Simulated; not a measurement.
The cell is the one relaxed in the Materials Project (mp-571222), not relaxed further here; entries there can be hypothetical.

An input for CsBr: DFT, PBEsol, all-electron PAW with datasets made for the crystal, scalar-relativistic.

```yaml
crystal:
  lattice:
    - [0.0, 3.6610350593, 3.6610350593]
    - [3.6610350593, 0.0, 3.6610350593]
    - [3.6610350593, 3.6610350593, 0.0]
  atoms:
    - { symbol: Cs, position: [0.0, 0.0, 0.0] }
    - { symbol: Br, position: [0.5, 0.5, 0.5] }
kpoints:
  mp_grid: { grid: [6, 6, 6] }
  band_path:
    path:
      - [0.0, 0.0, 0.0]
      - [0.5, 0.0, 0.5]
      - [0.625, 0.25, 0.625]
      - [0.375, 0.375, 0.75]
      - [0.0, 0.0, 0.0]
      - [0.5, 0.5, 0.5]
      - [0.5, 0.25, 0.75]
      - [0.5, 0.0, 0.5]
    npoints: 8
scf:
  occupations: { method: fermi_dirac, width: 0.02 }
hamiltonian:
  xc: pbesol
  pseudopotentials: { kind: all_electron, datasets: crystal }
output:
  forces: true
  stress: true
  eigenvalues: true
  efg: { contact_densities: true }
```

Set-up and iterations as logged by the program (the results part is left out, to be predicted):

```
hamiltonian.pseudopotentials.datasets: crystal makes datasets for this crystal and solves the spheres of its atoms anew in each pass: cutoff 180.0 eV, the density's 720.0 eV; for an error of 0.50 meV an atom under PBE, 1.0 meV for the cell; an energy difference from a run of another recipe may be off by several times the error for the cell, under r2SCAN by more, where some 0.1 meV an atom stays at smaller errors; Br in spheres of 1.376 Å, 7 of its electrons in bands; Cs in spheres of 1.376 Å, 9 of its electrons in bands
Engine: dft
Pseudopotentials: kind: all_electron
Pseudopotential: Cs, paw, valence charge 9, recommended cutoff 180 eV (normal), Koelling and Harmon's equation, gaussian nucleus
Pseudopotential: Br, paw, valence charge 7, recommended cutoff 180 eV (normal), Koelling and Harmon's equation, gaussian nucleus
Functional definition: PBEsol
  exchange = pbesol_x
  correlation = pbesol_c
Crystal: 2 atoms, lattice volume = 98.139 Å³
Basis set: ecut = 180 eV, 537 PW (Γ), exchange–correlation on 48×48×48 points (8 copies of the dense FFT grid, shifted against one another)
Bands: 12, of which v1, the nominal top of the filled ones, is band 8 counted from 1 (7 counted from 0)
Symmetry: 48 space group operations
Space group: Fm-3m (ITA 225), of the structure as read, at distance tolerance 4.6e-5 Å
k-points: 16 of 216
Non-local potential: Cs, projectors of the file, l = 0: 3, l = 1: 2, l = 2: 2, l = 3: 2
Non-local potential: Br, projectors of the file, l = 0: 2, l = 1: 1
PAW form: soft (Blöchl's): semilocal exchange-correlation on the pseudo side does not see the compensation charge
PAW one-centre angular grid: Cs, 194 points (default); XC on its mesh's 1853 points in the sphere
PAW one-centre angular grid: Br, 110 points (default); XC on its mesh's 1905 points in the sphere
Initial density: superposition of atomic densities (neutral atoms: chi_scale 0, normalization atom)
Initial wavefunctions: pseudopotential atomic-orbital guess
Functional: x = pbesol(κ = 0.804, μ = 0.12345679012345678), c = pbesol(β = 0.046)
iter 1 solved again at ethr=6.35e-3 eV; its pass at ethr=1.00e-1 eV (dr2=1.02e0 eV) is discarded
SCF iter   1: F=—  HF=-282682.930650 eV  |F-HF|=—  |Δ(HF+E_count)|=         —  Δρ=1.73e-2  dr2=9.84e-1  ethr=6.35e-3  ⟨swp⟩=4.8  Hψ=1187  notcnv=0
iter 2 solved again at ethr=3.46e-4 eV; its pass at ethr=6.15e-3 eV (dr2=5.53e-2 eV) is discarded
SCF iter   2: F=—  HF=-282682.623917 eV  |F-HF|=—  |Δ(HF+E_count)|=   3.07e-1  Δρ=7.46e-3  dr2=5.58e-2  ethr=3.46e-4  ⟨swp⟩=4.5  Hψ=1050  notcnv=0  defer=11
SCF iter   3: F=—  HF=-282682.626974 eV  |F-HF|=—  |Δ(HF+E_count)|=   3.06e-3  Δρ=3.22e-3  dr2=1.21e-2  ethr=3.46e-4  ⟨swp⟩=3.2  Hψ=437  notcnv=0  defer=3
SCF iter   4: F=—  HF=-282682.635207 eV  |F-HF|=—  |Δ(HF+E_count)|=   8.23e-3  Δρ=4.88e-4  dr2=4.48e-4  ethr=7.58e-5  ⟨swp⟩=5.3  Hψ=569  notcnv=0  defer=21
SCF iter   5: F=—  HF=-282682.636047 eV  |F-HF|=—  |Δ(HF+E_count)|=   8.40e-4  Δρ=1.40e-4  dr2=1.09e-5  ethr=2.80e-6  ⟨swp⟩=4.0  Hψ=590  notcnv=0  defer=9
SCF iter   6: F=—  HF=-282682.636072 eV  |F-HF|=—  |Δ(HF+E_count)|=   2.55e-5  Δρ=3.13e-5  dr2=6.75e-7  ethr=6.79e-8  ⟨swp⟩=4.1  Hψ=484  notcnv=0  defer=3
SCF iter   7: F=—  HF=-282682.636073 eV  |F-HF|=—  |Δ(HF+E_count)|=   9.19e-7  Δρ=4.09e-6  dr2=1.28e-8  ethr=4.22e-9  ⟨swp⟩=3.2  Hψ=419  notcnv=0  defer=1
SCF iter   8: F=-282682.636077 eV  HF=-282682.636077 eV  |F-HF|=2.00e-8  |Δ(HF+E_count)|=   3.85e-6  Δρ=8.87e-6  dr2=1.71e-8  ethr=8.02e-11  ⟨swp⟩=5.0  Hψ=603  notcnv=0
```

What pressure will this run report?

-0.57 GPa (positive in compression).

Is there a band gap?

4.22 eV, direct at Γ.

The run behind this (2 atoms in its input) took 6.9 s of wall time on one thread (processor not recorded). The program was a development build.
